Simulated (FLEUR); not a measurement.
Au: equation of state with PBE

Au:

```
Au
1.0
     0.00000    2.03500    2.03500
     2.03500    0.00000    2.03500
     2.03500    2.03500    0.00000
Au
1
Direct
  0.00000 0.00000 0.00000
```

```json
{
 "Program": "FLEUR MaX-R8.1 (later development tree)",
 "Task": "equation of state",
 "Functional": "PBE",
 "Potentials or basis": "all-electron",
 "Basis": "FLAPW",
 "Kmax": "4 1/bohr",
 "k mesh": "11 × 11 × 11",
 "Occupations": "fermi-dirac, width 0.05 eV",
 "Spin": "no spin polarisation"
}
```

* Equilibrium volume: 17.98 Å³/atom (rough: see the caveat)
* Bulk modulus: 143 GPa (rough)

Energy against volume, from the lowest point:
```tsv
volume (Å³/atom)	energy (meV/atom)
15.843	149.69
16.181	101.18
16.855	35.83
17.529	5.03
17.866	0.00
```

Caveat: small basis for a fit; the minimum lies near or beyond the end of the volumes run. The run has no spin-orbit coupling, so splittings on Au are missing.
